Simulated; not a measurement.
LaMg3 squeezed and stretched

A database entry relaxed whole under r2SCAN (Fm-3m):

```
CELL_PARAMETERS angstrom
0.00000 3.75155 3.75155
3.75155 0.00000 3.75155
3.75155 3.75155 0.00000
ATOMIC_POSITIONS crystal
La 0.00000 0.00000 0.00000
Mg 0.50000 0.50000 0.50000
Mg 0.25000 0.25000 0.25000
Mg 0.75000 0.75000 0.75000
```

The cell was scaled uniformly, its shape held, and the atoms relaxed at each volume with plane-wave PAW DFT (r2SCAN, 500 eV, 8×8×8 Γ-centred mesh, fermi-dirac occupations of width 0.100 eV; no spin, no spin-orbit coupling). One row is withheld.

```json
{"volume (Å³/atom)": "24.816", "energy over the lowest (meV/atom)": "12.5", "pressure (GPa)": "2.68"}
{"volume (Å³/atom)": "25.344", "energy over the lowest (meV/atom)": "5.4", "pressure (GPa)": "1.71"}
{"volume (Å³/atom)": "25.872", "energy over the lowest (meV/atom)": "1.3", "pressure (GPa)": "0.83"}
{"volume (Å³/atom)": "26.400", "energy over the lowest (meV/atom)": "0.0", "pressure (GPa)": "0.03"}
{"volume (Å³/atom)": "26.928", "energy over the lowest (meV/atom)": "?", "pressure (GPa)": "?"}
{"volume (Å³/atom)": "27.456", "energy over the lowest (meV/atom)": "4.7", "pressure (GPa)": "-1.37"}
{"volume (Å³/atom)": "27.984", "energy over the lowest (meV/atom)": "10.3", "pressure (GPa)": "-1.97"}
```

Fit the pressures of the other rows to the third-order Birch-Murnaghan form.

With f = [(V₀/V)^(2/3) − 1]/2 and P = 3B₀f(1 + 2f)^(5/2)[1 + 3(B₀′ − 4)f/2], least squares gives V₀ = 26.42 Å³ an atom, B₀ = 38.1 GPa and B₀′ = 3.7; the rows miss the fit by less than 0.01 GPa. The slope of the energies differs from these pressures by less than 0.05 GPa.

What does the withheld row hold?

The fit gives -0.70 GPa at 26.928 Å³; the run gave -0.70 GPa and 1.2 meV an atom.

Caveats: the shape of the cell was held; 0 K, fixed nuclei; the symmetry was kept, and this need not be the phase that is stable at 0 K; one mesh for all volumes; pressure is positive in compression.

Run times: 8 timed runs behind this (inputs of 4 atoms) needed 9.1 to 20 s of wall time each (median 12 s), on 2 threads of Intel Xeon Platinum 8488C (Sapphire Rapids). Launch command: `dft run input.yaml --threads 2 --pin off --max-ram 5632MiB --backend cpu --events-out ev --progress --plain --runs-dir out`. The hosts were shared, and the program was a development build.
